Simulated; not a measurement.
A plane-wave DFT run (scalar-relativistic PAW potentials unless the input names others): input and command.

```yaml
crystal:
  lattice:
    - [5.8493571874, 0.0, 0.0]
    - [0.0, 5.8493571874, 0.0]
    - [0.0, 0.0, 5.8493571874]
  atoms:
    - { symbol: "N", position: [6.38858e-05, 6.38858e-05, 6.38858e-05], spin: 3.24 }
    - { symbol: "N", position: [0.4999361142, 0.9999361142, 0.5000638858], spin: 3.24 }
    - { symbol: "N", position: [0.5000638858, 0.4999361142, 0.9999361142], spin: 3.24 }
    - { symbol: "N", position: [0.9999361142, 0.5000638858, 0.4999361142], spin: 3.24 }
basis:
  ecutwfc: 420
kpoints:
  mp_grid: { grid: [4, 4, 4] }
hamiltonian:
  xc: pbesol
scf:
  max_iter: 75
output:
  forces: true
  eigenvalues: true
  stress: true
magnetization:
  spin_polarized: true
```

```bash
dft run input.yaml --threads 1 --pin off --max-ram 2560MiB --backend cpu --events-out ev --progress --plain --runs-dir out
```

**Question.** Will this input run?

**Answer.** The program refuses it, because of no occupation method (scf.occupations: {"method": "gaussian", "width": 0.05} → not typed). With the sound run's settings it is accepted.

Abridged log:
```
Error: YAML parse error: `scf.occupations.method` is required: fixed only where the cell keeps a band gap throughout the run, explicit beside scf.occupations.values (under evaluate: without them), else a smearing such as fermi_dirac (scf.occupations.width is optional; its entry in the input reference gives the default)
```